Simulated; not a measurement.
The system is HfTe2.

```
Hf Te
1.0
     3.99240    0.00000    0.00000
    -1.99620    3.45752    0.00000
     0.00000    0.00000    7.03236
Hf Te
1 2
Direct
  0.00000 0.00000 0.00000
  0.66667 0.33333 0.75270
  0.33333 0.66667 0.24730
```

The cell is a database's computed one.

* Program: an electronic-structure code
* Task: relaxation of cell and atoms
* Functional: LDA
* Potentials or basis: built-in PAW
* Cutoff: 420 eV (not typed: the program's choice for these potentials)
* k mesh: 8 × 8 × 4
* Occupations: fermi-dirac, width 0.05 eV
* Spin: no spin polarisation

At the start: volume 32.36 Å³/atom.

Problem. How do energy, volume and symmetry change on relaxing?

Solution. It ends after 8 steps and the volume is 27.62 Å³/atom (-14.6 %); space group P-3m1 (No. 164, to 0.05 Å).

The path:
```csv
step,energy change (eV),largest force (eV/Å),volume (Å³)
1,0.0000,0.2155,97.07
2,-0.1147,0.3474,85.19
3,-0.1486,0.1318,81.91
4,-0.1577,0.0601,82.63
5,-0.1578,0.0064,83.20
6,-0.1580,0.0099,82.89
7,-0.1580,0.0003,82.87
8,-0.1555,0.0008,82.87
```

Final structure:
```xyz
3
Lattice="3.8436 0.0000 0.0000 -1.9218 3.3286 0.0000 0.0000 0.0000 6.4776" Properties=species:S:1:pos:R:3 pbc="T T T"
Hf    0.0000    0.0000    0.0000
Te    1.9218    1.1095    4.7113
Te    0.0000    2.2191    1.7663
```

Caveat: the plane-wave basis is chosen anew once the cell has moved, so the energies of steps on either side of that aren't comparable; the PAW data sets come from PBE, with cores solved anew for the run's functional, which leaves a small shift of forces and pressure.

Time and hardware: the LDA cell relaxation behind this (3 atoms in its input) took 32 s on 2 threads of Arm Neoverse V1, with a peak memory of 0.43 GiB. The command was `dft run input.yaml --threads 2 --pin off --max-ram 5120MiB --backend cpu --events-out ev --progress --plain --runs-dir out`. The host was shared, and the program was a development build.
